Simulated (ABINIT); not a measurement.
The system is AlP.

```
P Al
1.0
     3.86348    0.00000    0.00000
    -1.93174    3.34587    0.00000
     0.00000    0.00000    6.34144
P Al
2 2
Direct
  0.66667 0.33333 0.87493
  0.33333 0.66667 0.37493
  0.66667 0.33333 0.50007
  0.33333 0.66667 0.00007
```

Measurements of this composition are mostly on another form, of space group No. 216.

Program: ABINIT 10.8.3 (patched build). Alike in all runs: potentials or basis JTH PAW PBE v2.0; no spin polarisation; cell as given; k mesh 8 × 8 × 4; smearing fermi-dirac 0.05 eV. Hardware: 1 thread of Intel(R) Xeon(R) Platinum 8259CL CPU @ 2.50GHz (Skylake/Cascade Lake) (shared host).

Problem. Order these runs on this cell by their wall time, lowest first.
A. task single point; level PBE; cutoff (eV) 544; fine-grid cutoff 1088.46 eV
B. task band structure; level PBEsol; cutoff (eV) 544; fine-grid cutoff 1088.46 eV
C. task band structure; level r2SCAN; cutoff (eV) 653; fine-grid cutoff 1251.72 eV

Solution. A (32 s), B (79 s), C (310 s).
